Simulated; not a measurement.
ScPd3: all-electron results

```
Sc Pd
1.0
     3.96900    0.00000    0.00000
     0.00000    3.96900    0.00000
     0.00000    0.00000    3.96900
Sc Pd
1 3
Direct
  0.00000 0.00000 0.00000
  0.00000 0.50000 0.50000
  0.50000 0.00000 0.50000
  0.50000 0.50000 0.00000
```

Atoms are numbered in the order listed.

The cell comes from COD entry 1523568, which wasn't checked; take it as a given geometry.

Spin polarisation is left out, and whether a magnetic state lies lower isn't shown here.

All numbers are computed: DFT, PBEsol, all-electron LAPW, scalar-relativistic; DFT, PBEsol, PAW with the program's default frozen-core files, scalar-relativistic.

For LAPW: a Γ-centred 8×8×8 k mesh, Fermi–Dirac smearing of 0.05 eV, basis error target 1 meV/atom, no spin polarisation. PAW takes a cutoff of 420 eV at this cell (files made with PBE, cores remade for this functional). The runs share mesh, smearing and spin set-up. Values come from LAPW unless marked.

```json
{
  "Löwdin charges (with 1.24 e of the cell spilling out of the atomic basis, so their sizes and signs hang on that basis)": "Sc1 -0.59, Pd2 0.61 e",
  "Volume per atom": "15.63 Å³"
}
```

(1) Predict this quantity. Bader charges (from the PAW run).

(2) Predict this quantity. Pressure at this cell.

(3) Give the computed value. Density of states at the Fermi level (0.2 eV bin).

(4) Band gap: what does the calculation give?

Answers

(1) Sc1 +1.57, Pd2 -0.52 e.

(2) -3.29 GPa.

(3) 2.82 states/eV per cell.

(4) none: with an odd electron count and no spin polarisation the bands can't all be full, a metal in this set-up (spin order or a larger cell could open a gap).

Of two timed runs behind this (inputs of 4 atoms), the shorter took 15 s of wall time and the longer 44 s, on one thread of Intel Xeon 6975P-C (Granite Rapids). Launch command: `dft run input.yaml --threads 1 --pin off --max-ram 4096MiB --backend cpu --events-out ev --progress --plain --runs-dir out`. The hosts were shared, and the program was a development build.
